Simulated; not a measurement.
## Energy ranking of BrF₅ structures

Level of theory: DFT PBE, scalar-relativistic, plane waves, PAW. Settings: cutoff 420 eV, Γ-centred meshes no coarser than 0.19 Å⁻¹ for metals and 0.3 Å⁻¹ for insulators (2π included), Gaussian smearing.

All energies are static (0 K, no zero-point motion). Larger cells and other orderings weren't all tried, so the list isn't exhaustive. The k mesh leaves about 4 meV/atom of noise in metals. Weakly bound directions are ill-defined at this level, which has no dispersion term (BrF5 Cmc2_1). Magnetic atoms first started from parallel or listed moments, and other orders weren't tried. A dash marks a run without spin. The functional can misorder magnetic and non-magnetic phases.

```
#                    started from      space group  atoms  V (Å³/atom)  ΔE (meV/atom)  gap on mesh (eV)  net m per atom / largest site m (μB)
1                   database cell  Cmc2_1 (No. 36)     12         20.1              0              3.51                                     -
2  sites of a reported Be5Au cell  F-43m (No. 216)      6         12.9           1445              0.00                           1.00 / 1.64
```

The lowest structure: Space group Cmc2_1 (No. 36), orthorhombic, a = 8.229 Å, b = 8.128 Å, c = 7.213 Å. Br is coordinated by 5 F at 1.74–1.87 Å; F on Wyckoff site b (4 atoms of the primitive cell) is coordinated by 1 Br at 1.82 Å; F on Wyckoff site a (2 atoms of the primitive cell) has 1 Br at 1.74 Å; around F on Wyckoff site a (2 atoms of the primitive cell) lie 1 Br at 1.80 Å; F on Wyckoff site a (2 atoms of the primitive cell) is coordinated by 1 Br at 1.87 Å. Its energy against the elements is -0.968 eV/atom. The zero of energy is the lowest elemental structures computed at the same level (F₂ as a molecule); no fitted shifts are applied.

```cif
data_structure
_symmetry_space_group_name_H-M 'Cmc2_1'
_symmetry_Int_Tables_number 36
_cell_length_a 8.2289
_cell_length_b 8.1275
_cell_length_c 7.2135
_cell_angle_alpha 90.000
_cell_angle_beta 90.000
_cell_angle_gamma 90.000
_cell_volume 482.44
loop_
_atom_site_label
_atom_site_type_symbol
_atom_site_symmetry_multiplicity
_atom_site_Wyckoff_symbol
_atom_site_fract_x
_atom_site_fract_y
_atom_site_fract_z
_atom_site_occupancy
Br1 Br 4 a 0.50000 0.32649 0.23782 1
F1 F 8 b 0.22034 0.81817 0.25256 1
F2 F 4 a 0.50000 0.79202 0.93949 1
F3 F 4 a 0.50000 0.86451 0.61080 1
F4 F 4 a 0.50000 0.49241 0.89676 1
```

The second: Space group F-43m (No. 216), cubic, a = 6.765 Å. Br is coordinated by 16 F at 2.80–2.93 Å; around F on Wyckoff site e (4 atoms of the primitive cell) lie 6 F at 2.39–2.40 Å, 3 Br at 2.80 Å and 3 F at 2.81 Å; around F on Wyckoff site d (1 atom of the primitive cell) lie 12 F at 2.81 Å and 4 Br at 2.93 Å.

Timing: 6 of the runs behind this (inputs of 2 to 12 atoms) took 3.8 to 57 s of wall time each (median 18 s), on one thread of Arm Neoverse V2 or Intel Xeon 6975P-C (Granite Rapids), where recorded. Of these: PBE relaxation (2 atoms), 25 s; PBE cell relaxation (3 runs, 4 to 12 atoms), 11 to 57 s each. Launch command of the longest: `dft run input.yaml --threads 1 --pin off --max-ram 2560MiB --backend cpu --events-out ev --progress --plain --runs-dir out`. The times give a sense of scale, and aren't a controlled comparison. Some hosts were shared, so the times are rough. The program was a development build.
